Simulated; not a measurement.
Density of states of BaS2 (C2/c, a = 8.985 Å, b = 4.638 Å, c = 8.892 Å, α = 90.00°, β = 117.87°, γ = 90.00°), in states per eV and primitive cell, averaged over bins of 0.4 eV. All numbers below come from DFT LDA, scalar-relativistic, plane waves, PAW.

Cutoff 420 eV; k points 8×8×4 on the computed 6-atom cell (Γ-centred); Gaussian smearing, width 0.02 eV; no spin polarisation.

The cell is relaxed at this level. The states (both spins) are summed by tetrahedra on a 12×12×6 mesh at the self-consistent density. Energies are bin centres; the table starts no lower than −8 eV and ends at 6 eV, or lower where the solved bands end.

The gap is 1.36 eV at this level, with the zero inside it.

```
E − E_F (eV) total S 3p Ba 6s S 3s Ba 5p
       -5.65   2.64  2.31   0.09  0.16   0.05
       -5.25   1.57  1.33   0.05  0.14   0.03
       -4.85   1.38  1.15   0.04  0.15   0.02
       -4.45   2.24  1.85   0.15  0.16   0.03
       -4.05   4.96  4.23   0.31  0.19   0.09
       -3.65   9.36  8.43   0.15  0.28   0.21
       -3.25   7.84  7.15   0.05  0.08   0.33
       -2.85   0.00  0.00   0.00  0.00   0.00
       -2.45   0.00  0.00   0.00  0.00   0.00
       -2.05   2.37  2.14   0.01  0.01   0.02
       -1.65   4.82  4.37   0.03  0.02   0.04
       -1.25   8.11  7.37   0.14  0.04   0.13
       -0.85   4.70  4.39   0.02  0.01   0.06
       -0.45   0.00  0.00   0.00  0.00   0.00
       -0.05   0.00  0.00   0.00  0.00   0.00
        0.35   0.00  0.00   0.00  0.00   0.00
        0.75   0.94  0.69   0.01  0.13   0.00
        1.15   1.46  1.07   0.01  0.18   0.01
        1.55   1.08  0.78   0.01  0.11   0.00
        1.95   1.85  0.69   0.03  0.09   0.00
        2.35   2.58  0.84   0.09  0.09   0.00
        2.75   3.81  0.95   0.29  0.13   0.01
        3.15   5.13  0.78   0.59  0.16   0.01
        3.55   5.14  0.74   0.56  0.12   0.01
        3.95   5.44  0.79   0.59  0.13   0.01
        4.35   4.73  0.59   0.37  0.08   0.01
        4.75   5.84  0.43   0.34  0.07   0.01
        5.15   6.88  0.36   0.39  0.06   0.01
        5.55   7.28  0.40   0.42  0.05   0.01
```

The columns after the total are the main Löwdin projections on the occupied valence shells of the potentials; 1 other is left out. The rest of the total lies in those, in shells that are empty in the free atom, which aren't projected, and between the atoms.

Spin-orbit coupling is left out, which matters for the bands of heavy elements.

Cost: 1 run of about 2.1 core-minutes, on Arm Neoverse V2 (shared hosts).